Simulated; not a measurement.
# Candidate structures of Hf

These are results of DFT, r2SCAN, all-electron LAPW, scalar-relativistic, not measurements.

Each cell is taken as listed (from a database or a relaxation; residual pressures are under 0.6 GPa and forces under 0.08 eV/Å), on meshes of about 0.2 Å⁻¹ spacing; energies are extrapolated to zero smearing, with no zero-point or thermal terms. Other structures, the observed one among them, may be missing from this set and lie lower. No run is spin-polarised.

No spin–orbit coupling, which matters for the heavy atoms here.

Task: Order the structures by energy per atom, lowest first, and give the differences.
A.
```
Hf
1.0
    -1.76749    1.76749    1.76749
     1.76749   -1.76749    1.76749
     1.76749    1.76749   -1.76749
Hf
1
Direct
  0.00000 0.00000 0.00000
```
(MP-relaxed cell mp-100; 14×14×14 mesh on the primitive cell, smearing 0.05 eV, P = 0.4 GPa)
B.
Space group P6_3/mmc (No. 194). a = 3.197 Å, b = 3.197 Å, c = 5.058 Å, α = 90.00°, β = 90.00°, γ = 120.00°
```csv
atom,site,symmetry,x,y,z
Hf,2c,-6m2,0.3333,0.6667,0.2500
```
(COD 9008501, reported; 13×13×7 mesh on the primitive cell, smearing 0.05 eV, P = -0.1 GPa)

Result: B (0 meV/atom), A (207 meV/atom).

Of two timed runs behind this, the shorter needed 16 s of wall time and the longer 50 s, on one thread (processor not recorded). The program was a development build.
